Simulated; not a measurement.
⁷⁹Br nuclear quadrupole resonance in SiBr4

Cell: a COD entry (perhaps calculated rather than measured), taken as it stands.

```
Si Br
1.0
    10.13190    0.00000    0.00000
     0.00000    6.70020    0.00000
    -2.24488    0.00000    9.98977
Si Br
4 16
Direct
  0.24580 0.57980 0.64080
  0.75420 0.07980 0.85920
  0.75420 0.42020 0.35920
  0.24580 0.92020 0.14080
  0.19159 0.88638 0.58303
  0.80841 0.38638 0.91697
  0.80841 0.11362 0.41697
  0.19159 0.61362 0.08303
  0.29450 0.42119 0.47221
  0.70550 0.92119 0.02779
  0.70550 0.57881 0.52779
  0.29450 0.07881 0.97221
  0.07645 0.43394 0.70036
  0.92355 0.93394 0.79964
  0.92355 0.56606 0.29964
  0.07645 0.06606 0.20036
  0.42050 0.57776 0.80772
  0.57950 0.07776 0.69228
  0.57950 0.42224 0.19228
  0.42050 0.92224 0.30772
```

Atoms are numbered from 1 in the order listed; like atoms form one site, named after its first atom.

The numbers come from a DFT calculation (PBE, plane waves and PAW, scalar-relativistic, 420 eV cutoff, Γ-centred 3×4×3 k-points, Fermi–Dirac smearing 0.02 eV).

⁷⁹Br: I = 3/2, Q = 308.7 mb (year-2017 value). Static lattice, zero field.

Problem. Predict the zero-field ⁷⁹Br lines of each site.

Solution. For I = 3/2 there is one line, ν = (|C_Q|/2)(1 + η²/3)^½.

```csv
site,atoms,V_zz (10²¹ V/m²),C_Q (MHz),η,line frequencies (MHz)
Br5,"5, 6, 7, 8",47.9,357,0.01,178.7
Br9,"9, 10, 11, 12",48.1,359,0.02,179.6
Br13,"13, 14, 15, 16",47.8,357,0.01,178.4
Br17,"17, 18, 19, 20",48.2,360,0.02,180.0
```

Problem. And for 81Br (I = 3/2, Q = 257.9 mb) on Br17?

Solution. C_Q scales with Q to 301 MHz, with lines at 150.4 MHz.

At Br5, Br9, Br13 and Br17 V_zz points along its bond to Si (within 1°) in each case.

The largest force is 0.6 eV/Å, so the atoms aren't at the calculated equilibrium and relaxing them would move these values.

The run behind this (20 atoms in its input) took 1.8 min (wall time) on one thread of Arm Neoverse V1, with a peak memory of 1.1 GiB. Command: `dft run input.yaml --threads 1 --pin off --max-ram 3072MiB --backend cpu --events-out ev --progress --plain --runs-dir out`. The host was shared with other jobs. The program was a development build.
